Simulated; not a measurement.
Input, command and steps of a relaxation.

```yaml
crystal:
  lattice:
    - [2.0092495151, 1.1600407484, 13.2274039252]
    - [-2.0092495151, 1.1600407484, 13.2274039252]
    - [0.0, -2.3200814968, 13.2274039252]
  atoms:
    - { symbol: Cd, position: [0.0, 0.0, 0.0] }
    - { symbol: Cd, position: [0.5, 0.5, 0.5] }
    - { symbol: Br, position: [0.20607552, 0.20607552, 0.20607552] }
    - { symbol: Br, position: [0.79392448, 0.79392448, 0.79392448] }
    - { symbol: Br, position: [0.62725662, 0.62725662, 0.62725662] }
    - { symbol: Br, position: [0.37274338, 0.37274338, 0.37274338] }
basis:
  ecutwfc: 420
kpoints:
  mp_grid: { grid: [6, 6, 6] }
hamiltonian:
  xc: pbe
  dispersion: d3bj
scf:
  occupations: { method: gaussian, width: 0.02 }
output:
  forces: true
  stress: true
  eigenvalues: true
relax:
  adjacent_minimum: "off"
  f_tol: 0.02
  max_steps: 70
  cell: { stress_tol: 0.1 }
```

```bash
dft run input.yaml --threads 2 --pin off --max-ram 5120MiB --backend cpu --events-out ev --progress --plain --runs-dir out
```

These are results of DFT PBE+D3(BJ), scalar-relativistic, plane waves, PAW, not measurements.

Of 6 frames 6 are shown, positions in Å and forces in eV/Å; the SCF threshold varies from step to step. Steps run on the plane waves of an earlier cell, with a Pulay correction in the pressure. The basis is chosen afresh for the last frame, the zero of the energies, and can be on the way; energy and pressure step there, also at an unchanged geometry.

```xyz
6
Lattice="2.0093 1.1600 13.2274 -2.0093 1.1600 13.2274 0.0000 -2.3201 13.2274" Properties=species:S:1:pos:R:3:forces:R:3 pbc="T T T" step=1 free_energy_over_end_meV_per_atom=5.10 pressure_GPa=-0.31
Cd    0.0000    0.0000    0.0000    0.0000    0.0000    0.0000
Cd    0.0000    0.0000   19.8411    0.0000    0.0000    0.0000
Br    0.0000    0.0000    8.1775    0.0000    0.0000    0.0850
Br    0.0000    0.0000   31.5047    0.0000    0.0000   -0.0850
Br    0.0000    0.0000   24.8909    0.0000    0.0000   -0.0850
Br    0.0000    0.0000   14.7913    0.0000    0.0000    0.0850
6
Lattice="1.9810 1.1437 12.8894 -1.9810 1.1437 12.8894 0.0000 -2.2875 12.8894" Properties=species:S:1:pos:R:3:forces:R:3 pbc="T T T" step=2 free_energy_over_end_meV_per_atom=2.30 pressure_GPa=-0.38
Cd    0.0000    0.0000    0.0000    0.0000    0.0000    0.0000
Cd    0.0000    0.0000   19.3341    0.0000    0.0000    0.0000
Br    0.0000    0.0000    8.0689    0.0000    0.0000   -0.1470
Br    0.0000    0.0000   30.5993    0.0000    0.0000    0.1470
Br    0.0000    0.0000   24.1546    0.0000    0.0000    0.1480
Br    0.0000    0.0000   14.5136    0.0000    0.0000   -0.1480
6
Lattice="1.9920 1.1501 12.8078 -1.9920 1.1501 12.8078 0.0000 -2.3001 12.8078" Properties=species:S:1:pos:R:3:forces:R:3 pbc="T T T" step=3 free_energy_over_end_meV_per_atom=0.31 pressure_GPa=-0.15
Cd    0.0000    0.0000    0.0000    0.0000    0.0000    0.0000
Cd    0.0000    0.0000   19.2116    0.0000    0.0000    0.0000
Br    0.0000    0.0000    7.9971    0.0000    0.0000   -0.0310
Br    0.0000    0.0000   30.4262    0.0000    0.0000    0.0310
Br    0.0000    0.0000   24.0224    0.0000    0.0000    0.0310
Br    0.0000    0.0000   14.4008    0.0000    0.0000   -0.0310
6
Lattice="1.9987 1.1539 12.6855 -1.9987 1.1539 12.6855 0.0000 -2.3079 12.6855" Properties=species:S:1:pos:R:3:forces:R:3 pbc="T T T" step=4 free_energy_over_end_meV_per_atom=-0.16 pressure_GPa=-0.11
Cd    0.0000    0.0000    0.0000    0.0000    0.0000    0.0000
Cd    0.0000    0.0000   19.0283    0.0000    0.0000    0.0000
Br    0.0000    0.0000    7.9231    0.0000    0.0000   -0.0060
Br    0.0000    0.0000   30.1334    0.0000    0.0000    0.0060
Br    0.0000    0.0000   23.7910    0.0000    0.0000    0.0050
Br    0.0000    0.0000   14.2656    0.0000    0.0000   -0.0050
6
Lattice="1.9994 1.1543 12.5762 -1.9994 1.1543 12.5762 0.0000 -2.3087 12.5762" Properties=species:S:1:pos:R:3:forces:R:3 pbc="T T T" step=5 free_energy_over_end_meV_per_atom=-0.32 pressure_GPa=-0.01
Cd    0.0000    0.0000    0.0000    0.0000    0.0000    0.0000
Cd    0.0000    0.0000   18.8642    0.0000    0.0000    0.0000
Br    0.0000    0.0000    7.8642    0.0000    0.0000    0.0000
Br    0.0000    0.0000   29.8643    0.0000    0.0000    0.0000
Br    0.0000    0.0000   23.5765    0.0000    0.0000    0.0000
Br    0.0000    0.0000   14.1520    0.0000    0.0000    0.0000
6
Lattice="1.9994 1.1543 12.5762 -1.9994 1.1543 12.5762 0.0000 -2.3087 12.5762" Properties=species:S:1:pos:R:3:forces:R:3 pbc="T T T" step=6 free_energy_over_end_meV_per_atom=0.00 pressure_GPa=-0.01
Cd    0.0000    0.0000    0.0000    0.0000    0.0000    0.0000
Cd    0.0000    0.0000   18.8642    0.0000    0.0000    0.0000
Br    0.0000    0.0000    7.8642    0.0000    0.0000    0.0000
Br    0.0000    0.0000   29.8643    0.0000    0.0000    0.0000
Br    0.0000    0.0000   23.5765    0.0000    0.0000    0.0000
Br    0.0000    0.0000   14.1520    0.0000    0.0000    0.0000
```

The run took 35 s on 2 threads of Arm Neoverse V1, with other jobs on the host, peak memory 0.54 GiB.